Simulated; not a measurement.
# AlP: the cost of one run

Program: an electronic-structure code. Level of theory: DFT PBEsol, scalar-relativistic, plane waves, PAW. These are calculated values, not measurements.

17 further runs of the same task are left out: 17 set aside as unsound or not needed.

### 1 Starting point

It takes space group P6_3mc (No. 186, hexagonal). The conventional cell has a = 3.862 Å, b = 3.862 Å, c = 6.339 Å, α = 90.00°, β = 90.00°, γ = 120.00°. Al (site symmetry 3m) has 4 P at 2.37 to 2.38 Å as nearest neighbours. P (site symmetry 3m) has 4 Al at 2.37 to 2.38 Å as nearest neighbours.

Structure file:

```cif
data_structure
_symmetry_space_group_name_H-M 'P6_3mc'
_symmetry_Int_Tables_number 186
_cell_length_a 3.8617
_cell_length_b 3.8617
_cell_length_c 6.3392
_cell_angle_alpha 90.000
_cell_angle_beta 90.000
_cell_angle_gamma 120.000
_cell_volume 81.87
loop_
_atom_site_label
_atom_site_type_symbol
_atom_site_symmetry_multiplicity
_atom_site_Wyckoff_symbol
_atom_site_fract_x
_atom_site_fract_y
_atom_site_fract_z
_atom_site_occupancy
Al1 Al 2 b 0.33333 0.66667 0.00008 1
P1 P 2 b 0.33333 0.66667 0.37492 1
```

It goes back to an entry of the Materials Project, which need not be the stable form.

This cell was relaxed beforehand with the same method: volume 20.47 Å³/atom, gap on the mesh 1.87 eV.

### 3 Plan of the scan

The energy is mapped over volume and the cell's shape.

First coordinate, volume per atom: 7 values from 18.01 to 22.92 Å³. Second coordinate, c/a of the conventional cell: 7 values from 1.515 to 1.779.

Relaxed at each point: the atoms inside the fixed cell. Energies count from the relaxed crystal. Points are written as (first, second).

(The set-up runs are not shown.)

### 4 Grid point (18.01 Å³, 1.779)

input.yaml reads:

```yaml
crystal:
  lattice:
    - [3.6029892468, 0.0, 0.0]
    - [-1.8014946234, 3.1202802172, 0.0]
    - [0.0, 0.0, 6.4082766743]
  atoms:
    - { symbol: Al, position: [0.3333333333, 0.6666666667, 7.94283e-05] }
    - { symbol: Al, position: [0.6666666667, 0.3333333333, 0.5000794283] }
    - { symbol: P, position: [0.3333333333, 0.6666666667, 0.3749205717] }
    - { symbol: P, position: [0.6666666667, 0.3333333333, 0.8749205717] }
basis:
  ecutwfc: 420
kpoints:
  mp_grid: { grid: [9, 9, 6] }
hamiltonian:
  xc: pbesol
  pseudopotentials: { kind: paw, paw: { folder: soft_1 } }
scf:
  occupations: { method: gaussian, width: 0.05 }
output:
  forces: true
  stress: true
  eigenvalues: true
  write_density: true
  write_potential: true
  elf: true
  volumetric_format: npy
relax:
  adjacent_minimum: "off"
  f_tol: 0.01
  max_steps: 30
```

The run is started by

```sh
> dft run input.yaml --threads 1 --pin off --max-ram 2048MiB --backend cpu --events-out ev --progress --plain --runs-dir out
```

What time and memory should one allow on 1 thread of AMD EPYC 9R45 (Zen 5), shared host?

About 8.9 s, with a peak of 0.43 GiB.
